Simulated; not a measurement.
## SnAs under changes of volume

One of the cells (22.918 Å³/atom); the others are scaled copies at fixed shape and fractional positions:

```xyz
2
Lattice="0.0000 2.8405 2.8405 2.8405 0.0000 2.8405 2.8405 2.8405 0.0000" Properties=species:S:1:pos:R:3 pbc="T T T"
Sn    0.0000    0.0000    0.0000
As    2.8405    2.8405    2.8405
```

| Property | Result |
| --- | --- |
| Program | unnamed code |
| Functional | r2SCAN |
| Potentials or basis | all-electron LAPW, scalar-relativistic |
| Cutoff | 228 eV (chosen from the basis error) |
| Basis error allowed | 0.001 eV/atom |
| k mesh | 8 × 8 × 8 |
| Occupations | fermi-dirac, width 0.05 eV |
| Spin | no spin polarisation |

```csv
volume (Å³/atom),energy over the lowest point (meV/atom),pressure (GPa)
21.543,55.90,8.8
22.002,34.08,6.6
22.460,18.31,4.6
22.918,?,?
23.377,1.83,1.3
23.835,0.00,-0.1
24.294,2.04,-1.4
```

Q: What does the run at 22.918 Å³/atom give?

A: Energy over the lowest point 7.80 meV/atom; pressure 2.9 GPa.

Worked out: A Birch-Murnaghan fit of order 3 (a polynomial in V^(-2/3)) to the other rows has its minimum at 23.81 Å³/atom with B0 = V·E''(V) = 68 GPa and B' = 5.0. It gives 7.71 meV/atom at 22.918 Å³/atom, against the run's 7.80, and -dE/dV = 2.9 GPa, against 2.9.

Energies are extrapolated to zero smearing.

Timing: 7 timed runs behind this (r2SCAN single point; inputs of 2 atoms) took 11 to 13 s of wall time each (median 11 s), on one thread of Arm Neoverse V1. Launch command: `dft run input.yaml --threads 1 --pin off --max-ram 3072MiB --backend cpu --events-out ev --progress --plain --runs-dir out`. The hosts were shared with other jobs. The program was a development build.
